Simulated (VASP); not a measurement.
ThRu2 under changes of volume

One of the cells (19.042 Å³/atom); the others are scaled copies at fixed shape and fractional positions:

```xyz
6
Lattice="0.0000 3.8513 3.8513 3.8513 0.0000 3.8513 3.8513 3.8513 0.0000" Properties=species:S:1:pos:R:3 pbc="T T T"
Th    5.7770    5.7770    5.7770
Th    3.8513    3.8513    3.8513
Ru    2.8885    0.9628    2.8885
Ru    2.8885    2.8885    0.9628
Ru    0.9628    2.8885    2.8885
Ru    0.9628    0.9628    0.9628
```

| Item | Value |
| --- | --- |
| Program | VASP 6.6.1 |
| Functional | PBE |
| Potentials or basis | VASP PAW PBE potentials, release 64 (Th, Ru_pv) |
| Cutoff | 520 eV |
| k mesh | 6 × 6 × 6 |
| Occupations | fermi-dirac, width 0.05 eV |
| Spin | no spin polarisation |

```tsv
volume (Å³/atom)	energy over the lowest point (meV/atom)	pressure (GPa)
17.922	22.34	9.2
18.295	?	?
19.042	0.00	-2.1
19.415	8.62	-5.2
19.789	23.94	-7.9
```

Problem. What does the run at 18.295 Å³/atom give?

Solution. Energy over the lowest point 5.99 meV/atom; pressure 5.0 GPa.

Worked out: A Birch-Murnaghan fit of order 2 (a polynomial in V^(-2/3)) to the other rows has its minimum at 18.80 Å³/atom with B0 = V·E''(V) = 172 GPa. It gives 6.08 meV/atom at 18.295 Å³/atom, against the run's 5.99, and -dE/dV = 5.0 GPa, against 5.0.

Energies are extrapolated to zero smearing.

Time and hardware: 5 timed runs behind this (PBE equation of state; inputs of 6 atoms) took 1.9 to 4.4 min of wall time each (median 3 min), on one MPI rank of Intel Xeon Platinum 8559C (Emerald Rapids). Launch command: `mpirun -np 1 vasp_std > vasp.out`. The hosts were shared with other jobs.
